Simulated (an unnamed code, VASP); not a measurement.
**GaP in VASP and in the unnamed code**

```xyz
4
Lattice="3.8417 0.0000 0.0000 -1.9209 3.3270 0.0000 0.0000 0.0000 6.3329" Properties=species:S:1:pos:R:3 pbc="T T T"
Ga    1.9209    1.1090    3.1664
Ga    0.0000    2.2180   -0.0001
P     1.9209    1.1090    5.5351
P     0.0000    2.2180    2.3686
```

Alike in both runs: task single point; functional LDA; k mesh 9 × 9 × 4; occupations gaussian, width 0.02 eV; no spin polarisation.

|  | VASP | unnamed code |
| --- | --- | --- |
| version | VASP 6.6.1 | unnamed code |
| potentials or method | VASP PAW LDA potentials, release 64 (Ga_d, P) | scalar-relativistic, plane waves, PAW |
| plane-wave cutoff (eV) | 520 | 420 |
| valence electrons in the cell | 36 | 36 |

```csv
,VASP,unnamed code,unnamed code less VASP
gap on the k mesh at the Fermi level (eV),1.21,1.20,-0.014
least direct gap on the mesh (eV),1.21,1.20,-0.014
pressure (GPa),-2.5,-2.8,-0.26
```

Caveats: an odd mesh through Γ misses points on the zone boundary, where band edges often lie.

Cost of the runs:

|  | VASP | unnamed code |
| --- | --- | --- |
| wall time | not given | 18 s |
| run on | 1 core | 1 thread |
| processor | Intel Xeon Platinum 8375C (Ice Lake) | Arm Neoverse V1 |
| launch command | `mpirun -np 1 vasp_std > vasp.out` | `dft run input.yaml --threads 1 --pin off --max-ram 3072MiB --backend cpu --events-out ev --progress --plain --runs-dir out` |

Each run was timed once on a host shared with other jobs, which can slow it. A run may also have computed things that aren't shown. The unnamed code was a development build.
